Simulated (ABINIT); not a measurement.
Runs of ABINIT 10.8.3 (patched build) on TiS2. Symmetry: P-3m1, No. 164, trigonal system. Conventional cell: a = 3.412 Å, b = 3.412 Å, c = 5.695 Å, α = 90.00°, β = 90.00°, γ = 120.00°. Ti (site symmetry -3m) has 6 S at 2.43 Å as nearest neighbours. S (site symmetry 3m) is surrounded by 3 Ti at 2.43 Å. 

```tsv
level	gap on the mesh (eV)	pressure (GPa)	largest force (eV/Å)
BP86	none	(b)	0.11
RPBE	none	3.1	0.07
BLYP	none	5.2	0.03
rPW86PBE	none	(a)	0.07
```

Alike in all rows: task band structure; potentials or basis JTH PAW PBE v2.0; no spin polarisation; cell as given; k mesh 9 × 9 × 5; cutoff (eV) 544; smearing fermi-dirac 0.05 eV.

Q: Fill in the values left out.

A: (a) 4.1; (b) 1.0.

Caveats: the PAW data sets were made with another functional, which shifts forces and pressure a little.

A gap of «none» marks a metal or a gap under the smearing width.

Runs at the PBE level aren't shown here.

Timing: 4 timed runs behind this (inputs of 3 atoms) took 90 s to 1.9 min of wall time each, on one thread of Arm Neoverse V2. For example: RPBE band structure, 90 s; BP86 band structure, 1.9 min. Each time covers all that its run computed. The hosts were shared with other jobs.
